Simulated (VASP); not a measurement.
# HgSe (F-43m) in VASP: notebook, part 2 of 2

VASP 6.6.1. Earlier steps stand in the parts before.

## 5. Band structure, B3LYP

POSCAR

```
HgSe
1.0
    0.0000000000      3.0390000000      3.0390000000
    3.0390000000      0.0000000000      3.0390000000
    3.0390000000      3.0390000000      0.0000000000
Hg Se
1 1
Direct
    0.0000000000      0.0000000000      0.0000000000
    0.7500000000      0.7500000000      0.7500000000
```

INCAR.step1

```
  ALGO = Normal
  EDIFF = 1E-5
  ENCUT = 520
  GGA = PE
  ISIF = 2
  ISMEAR = -1
  LASPH = True
  LCHARG = False
  LREAL = False
  LWAVE = True
  NELM = 80
  PREC = Accurate
  SIGMA = 0.05
```

INCAR.step2

```
  AEXX = 0.2
  AGGAC = 0.81
  AGGAX = 0.72
  ALDAC = 0.19
  ALGO = Normal
  EDIFF = 1E-6
  ENCUT = 520
  GGA = B3
  ISIF = 2
  ISMEAR = -1
  ISTART = 1
  LASPH = True
  LCHARG = False
  LHFCALC = True
  LREAL = False
  LWAVE = False
  NELM = 80
  PREC = Accurate
  PRECFOCK = Fast
  SIGMA = 0.05
```

KPOINTS

```
k-points
0
Gamma
  4 4 4
```

KPOINTS_OPT

```
path GXWKGLUWLK,UX
12
line-mode
reciprocal
 0.0000000000  0.0000000000  0.0000000000  G
 0.5000000000  0.0000000000  0.5000000000  X

 0.5000000000  0.0000000000  0.5000000000  X
 0.5000000000  0.2500000000  0.7500000000  W

 0.5000000000  0.2500000000  0.7500000000  W
 0.3750000000  0.3750000000  0.7500000000  K

 0.3750000000  0.3750000000  0.7500000000  K
 0.0000000000  0.0000000000  0.0000000000  G

 0.0000000000  0.0000000000  0.0000000000  G
 0.5000000000  0.5000000000  0.5000000000  L

 0.5000000000  0.5000000000  0.5000000000  L
 0.6250000000  0.2500000000  0.6250000000  U

 0.6250000000  0.2500000000  0.6250000000  U
 0.5000000000  0.2500000000  0.7500000000  W

 0.5000000000  0.2500000000  0.7500000000  W
 0.5000000000  0.5000000000  0.5000000000  L

 0.5000000000  0.5000000000  0.5000000000  L
 0.3750000000  0.3750000000  0.7500000000  K

 0.6250000000  0.2500000000  0.6250000000  U
 0.5000000000  0.0000000000  0.5000000000  X
```

Potentials or basis: VASP PAW PBE potentials, release 64 (Hg, Se).

Launch:

```
$ cat potpaw_PBE.64/Hg/POTCAR potpaw_PBE.64/Se/POTCAR > POTCAR
$ cp INCAR.step1 INCAR
$ mpirun -np 1 vasp_std > vasp.out
$ cp INCAR.step2 INCAR
$ mpirun -np 1 vasp_std > vasp.out
```

OUTCAR:

```text
AEXX = 0.2
   EDIFF = 1E-6
   ENCUT = 520
   GGA = B3
   ISIF = 2
   ISMEAR = -1
   ISTART = 1
   LASPH = True
   LHFCALC = True
   LREAL = False
   NELM = 80
   PREC = Accurate
   PRECFOCK = Fast

 ion  position               nearest neighbor table
   1  0.000  0.000  0.000-   2 2.63   2 2.63   2 2.63   2 2.63
   2  0.750  0.750  0.750-   1 2.63   1 2.63   1 2.63   1 2.63

  LATTYP: Found a face centered cubic cell.
 ALAT       =     6.0780000000

  Lattice vectors:

[... 303 lines left out ...]

------------------------ aborting loop because EDIFF is reached ----------------------------------------

  FORCE on cell =-STRESS in cart. coord.  units (eV):
  Direction    XX          YY          ZZ          XY          YZ          ZX
  --------------------------------------------------------------------------------------
  -------------------------------------------------------------------------------------
  Total        2.3874521      2.3874521      2.3874521      0.0000000      0.0000000     -0.0000000
  in kB       68.1432991     68.1432991     68.1432991      0.0000000      0.0000000     -0.0000000
  external PRESSURE =      68.1432991 kB  Pullay stress =       0.0000000 kB

 VOLUME and BASIS-vectors are now :
 -----------------------------------------------------------------------------
  energy-cutoff  :      520.00
  volume of cell :       56.13
      direct lattice vectors                 reciprocal lattice vectors
     0.000000000  3.039000000  3.039000000    -0.164527805  0.164527805  0.164527805
     3.039000000  0.000000000  3.039000000     0.164527805 -0.164527805  0.164527805
     3.039000000  3.039000000  0.000000000     0.164527805  0.164527805 -0.164527805

 POSITION                                       TOTAL-FORCE (eV/Angst)
 -----------------------------------------------------------------------------------
      0.00000      0.00000      0.00000         0.000000      0.000000      0.000000
      4.55850      4.55850      4.55850        -0.000000     -0.000000     -0.000000
 -----------------------------------------------------------------------------------
    total drift:                                0.000086      0.000054      0.000144

  FREE ENERGIE OF THE ION-ELECTRON SYSTEM (eV)
  ---------------------------------------------------
  free  energy   TOTEN  =        -4.4927258462 eV

  energy  without entropy=       -4.4897418471  energy(sigma->0) =       -4.49123385
```

OUTCAR.step1:

```text
EDIFF = 1E-5
   ENCUT = 520
   GGA = PE
   ISIF = 2
   ISMEAR = -1
[... 330 lines left out ...]
 -----------------------------------------------------------------------------------
      0.00000      0.00000      0.00000        -0.000000     -0.000000     -0.000000
      4.55850      4.55850      4.55850         0.000000      0.000000      0.000000
 -----------------------------------------------------------------------------------
    total drift:                                0.000000      0.000000      0.000000

  FREE ENERGIE OF THE ION-ELECTRON SYSTEM (eV)
  ---------------------------------------------------
  free  energy   TOTEN  =        -3.9432401150 eV

  energy  without entropy=       -3.9402519971  energy(sigma->0) =       -3.94174606
```

It took 37 min on 1 thread of Intel Xeon Platinum 8175M at 2.50GHz (Skylake/Cascade Lake), shared host; peak memory 0.23 GiB.

Results:

* Free energy: -4.4927 eV
* Pressure: 6.8 GPa

Levels at the corners of the path, in eV from the Fermi level:
| point | band 6 | band 7 | band 8 | band 9 | band 10 | band 11 | band 12 | band 13 |
| --- | --- | --- | --- | --- | --- | --- | --- | --- |
| Γ | -7.52 | -0.55 | -0.04 | -0.03 | -0.03 | 6.64 | 6.64 | 6.64 |
| X | -7.12 | -5.68 | -2.67 | -2.67 | 3.87 | 4.01 | 9.81 | 11.26 |
| X | -7.12 | -5.68 | -2.67 | -2.67 | 3.87 | 4.01 | 9.81 | 11.26 |
| W | -6.87 | -5.84 | -3.10 | -2.82 | 4.82 | 6.25 | 7.30 | 8.67 |
| W | -6.87 | -5.84 | -3.10 | -2.82 | 4.82 | 6.25 | 7.30 | 8.67 |
| K | -6.68 | -5.54 | -3.03 | -1.95 | 4.02 | 5.62 | 9.22 | 9.55 |
| K | -6.68 | -5.54 | -3.03 | -1.95 | 4.02 | 5.62 | 9.23 | 9.66 |
| Γ | -7.52 | -0.55 | -0.04 | -0.03 | -0.03 | 6.64 | 6.64 | 6.64 |
| Γ | -7.52 | -0.55 | -0.04 | -0.03 | -0.03 | 6.64 | 6.64 | 6.64 |
| L | -7.17 | -6.06 | -1.25 | -1.25 | 2.13 | 7.43 | 7.43 | 8.27 |
| L | -7.17 | -6.06 | -1.25 | -1.25 | 2.13 | 7.43 | 7.43 | 8.27 |
| U | -6.68 | -5.54 | -3.03 | -1.95 | 4.02 | 5.62 | 9.23 | 9.56 |
| U | -6.68 | -5.54 | -3.03 | -1.95 | 4.02 | 5.62 | 9.22 | 9.56 |
| W | -6.87 | -5.84 | -3.10 | -2.82 | 4.82 | 6.25 | 7.30 | 8.67 |
| W | -6.87 | -5.84 | -3.10 | -2.82 | 4.82 | 6.25 | 7.30 | 8.67 |
| L | -7.17 | -6.06 | -1.25 | -1.25 | 2.13 | 7.43 | 7.43 | 8.27 |
| L | -7.17 | -6.06 | -1.25 | -1.25 | 2.13 | 7.43 | 7.43 | 8.27 |
| K | -6.68 | -5.54 | -3.03 | -1.95 | 4.02 | 5.62 | 9.22 | 9.59 |
| U | -6.68 | -5.54 | -3.03 | -1.95 | 4.02 | 5.62 | 9.22 | 9.55 |
| X | -7.12 | -5.68 | -2.67 | -2.67 | 3.87 | 4.01 | 9.81 | 11.26 |

Caveat: the k mesh is coarse (spacing up to 0.45 Å⁻¹), so the values aren't converged, least of all with exact exchange; an unscreened hybrid on a path of extra k points without a Coulomb cutoff has errors near the mesh points, so the bands along the path aren't reliable; the PAW data sets were made with another functional, which shifts forces and pressure a little; spin-orbit coupling is left out, which moves the levels of the heavy elements.

## 6. The reference run

An earlier run on the cell as given: functional PBEsol; potentials or basis VASP PAW PBE potentials, release 64 (Hg, Se); cutoff 520 eV; k mesh 8 × 8 × 8; occupations fermi-dirac, width 0.05 eV; no spin polarisation.

* Pressure: 1.8 GPa
* Band gap on the k mesh: none (metal or under the smearing width)

## 7. Summary

```csv
task,level,k mesh,grid for exact exchange (PRECFOCK),exchange at q = 0,ladder,mesh quality,pressure (GPa)
band structure,AM05,8 × 8 × 8,-,-,-,not flagged,-
band structure,HSEsol,4 × 4 × 4,Fast,-,-,coarse,1.2
band structure,B3LYP,4 × 4 × 4,Fast,default,-,coarse,6.8
single point,PBEsol,8 × 8 × 8,-,-,free,not flagged,1.8
```

Alike in all rows: potentials or basis VASP PAW PBE potentials, release 64 (Hg, Se); no spin polarisation; cell as given; cutoff (eV) 520; smearing fermi-dirac 0.05 eV.

Caveats: some runs use coarse meshes; the PAW data sets were made with another functional, which shifts forces and pressure a little; spin-orbit coupling is left out, which moves the levels of the heavy elements (some runs); an unscreened hybrid on a path of extra k points without a Coulomb cutoff has errors near the mesh points, so the bands along the path aren't reliable (some runs).

Absolute energies hang on the potentials; compare differences alone.
